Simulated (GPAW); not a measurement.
The system is Sn.

```
Sn
1.0
    -2.94014    2.94014    1.59930
     2.94014   -2.94014    1.59930
     2.94014    2.94014   -1.59930
Sn
2
Direct
  0.00000 0.00000 0.00000
  0.75000 0.25000 0.50000
```

- Program: GPAW 26.7.0
- Task: relaxation of cell and atoms
- Functional: PBEsol
- Potentials or basis: PAW data sets generated in the run's folder for this functional
- Cutoff: 600 eV
- Basis: pw
- k mesh: 7 × 7 × 7
- Occupations: fermi-dirac, width 0.05 eV
- Spin: no spin polarisation

At the start: pressure -1.9 GPa; volume 27.65 Å³/atom.

Problem. Where does the relaxation end?

Solution. Over 7 steps the energy falls by 6.3 meV/atom and the volume is 26.70 Å³/atom (-3.4 %); space group I4_1/amd (No. 141, to 0.05 Å).

The path:
| step | energy change (eV) | largest force (eV/Å) | pressure (GPa) | volume (Å³) |
| --- | --- | --- | --- | --- |
| 1 | 0.0000 | 0.0000 | -1.87 | 55.30 |
| 2 | -0.0041 | 0.0000 | -1.54 | 54.92 |
| 3 | -0.0122 | 0.0000 | 0.12 | 53.23 |
| 4 | -0.0123 | 0.0000 | 0.03 | 53.31 |
| 5 | -0.0123 | 0.0000 | -0.04 | 53.37 |
| 6 | -0.0125 | 0.0000 | -0.09 | 53.43 |
| 7 | -0.0126 | 0.0000 | -0.07 | 53.41 |

Final structure:
```
Sn
1.0
    -2.89510    2.89510    1.59306
     2.89510   -2.89510    1.59306
     2.89510    2.89510   -1.59306
Sn
2
Direct
  0.00000 0.00000 0.00000
  0.75000 0.25000 0.50000
```

Caveat: the real-space grid changes only in steps as the cell moves.

Cost: the PBEsol cell relaxation behind this (2 atoms in its input) took 3 min on one thread of Arm Neoverse V1. The host was shared with other jobs.
